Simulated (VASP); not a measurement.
Li2HN, 4 atoms in the cell. Symmetry: Imm2, No. 44, orthorhombic system. Conventional cell: a = 3.546 Å, b = 5.415 Å, c = 3.455 Å, α = 90.00°, β = 90.00°, γ = 90.00°. Around Li (site symmetry m) lie 3 H at 2.05 to 2.16 Å and 3 N at 2.11 to 2.14 Å and 1 Li at 2.34 Å. Around H (site symmetry mm2) lie 1 N at 0.66 Å. Around N (site symmetry mm2) lie 1 H at 0.66 Å. The cell comes from a database or a generator and needn't be the stable form of this composition. The cell isn't the ideal one: all H atoms moved -0.375 Å, as atom 3 along Cartesian [0 0 1].

| Item | Value |
| --- | --- |
| Program | VASP 6.6.1 |
| Task | single point |
| Functional | PBEsol |
| Potentials or basis | VASP PAW PBE potentials, release 64 (Li_sv, H, N) |
| Cutoff | 520 eV |
| k mesh | 10 × 10 × 10 |
| Occupations | gaussian, width 0.05 eV |
| Spin | no spin polarisation |
| Dipole correction | no |
| Further INCAR settings | ALGO = Fast; EDIFF = 1e-06; NBANDS = 14 |

Potentials or basis: VASP PAW PBE potentials, release 64 (Li_sv, H, N).

Run with:

```bash
$ cat potpaw_PBE.64/Li_sv/POTCAR potpaw_PBE.64/H/POTCAR potpaw_PBE.64/N/POTCAR > POTCAR
$ mpirun -np 1 vasp_std > vasp.out
```

Hardware: 1 thread of Intel(R) Xeon(R) 6975P-C (Granite Rapids), with other jobs on the host.

Q: How long does it take, and how much memory?

A: Run time: 57 s on 1 thread of Intel(R) Xeon(R) 6975P-C (Granite Rapids), on a shared host, peak memory 0.2 GiB. Counts: scf iterations 19, k points 171.
